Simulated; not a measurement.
# Will it converge? Ni

Ni is taken as a measured crystal structure (space group Fm-3m), 1 atom in the cell. Source: COD entry 9012996; it may be a high-temperature, high-pressure or metastable form.

```
Ni
1.0
     0.00000    1.76915    1.76915
     1.76915    0.00000    1.76915
     1.76915    1.76915    0.00000
Ni
1
Direct
  0.00000 0.00000 0.00000
```

Site labels below count the atoms in this order, from 1.

These are results of DFT, r2SCAN, PAW, plane waves, scalar-relativistic, not measurements.

```
Plane-wave cutoff : 500 eV
k-point mesh      : 12×12×12 (Γ-centred)
Occupations       : Fermi–Dirac smearing, 0.1 eV
Spin              : collinear, starting moments Ni1 2.00 μB
```

Moments by site are taken inside atomic spheres; the rest lies between them.

The starting density is a sum of atomic densities. β is the mixing step of the charge; the magnetisation has a step of its own, which the program sets unless it is named.

r2SCAN tends to overstate moments and magnetic energies in itinerant metals. With one magnetic atom in the cell its copies can only be parallel; orders in a larger cell may lie lower. Only one magnetic start was run, with no search, so the state need not be the lowest.

Default run: converged in 15 iterations, spin-polarised, site moments Ni1 0.82 μB, total 0.75 μB per cell, no gap on the k-mesh. The search for lower states is off, and runs that name a mixer don't switch to direct minimisation.

Problem. Change to linear mixing, β 1.0, Kerker (limit 70 iterations). Does it converge, and to what?

Solution. Not converged after 70 iterations. The run falls into a cycle of 2 steps and the residual stays around 5e+02 eV: the energy estimate swings by 37 eV, as each step overshoots and the next one undoes it.

Problem. Outcome with Broyden, β 0.4, magnetisation mixing 1.6 (limit 70 iterations)?

Solution. Converged in 12 iterations: the same free energy.

Problem. What happens with iteration limit 15?

Solution. Converged in 15 iterations: the same free energy.

Problem. Rank these settings by the iterations they needed, fewest first.
A. iteration limit 15
B. MSR1 mixing, preconditioner LDOS
C. Broyden, β 0.4, magnetisation mixing 1.6

Solution. B (10), C (12), A (15).

The run was started with:
```sh
dft run input.yaml --threads 2 --pin off --max-ram 5120MiB --backend cpu --events-out ev --progress --plain --runs-dir out
```

Machine: 2 threads of Arm Neoverse V1 (shared host).

Problem. Estimate the wall time and peak memory of the default run on this machine.

Solution. 3.2 s, 0.3 GiB (15 iterations, 72 k-points after symmetry).
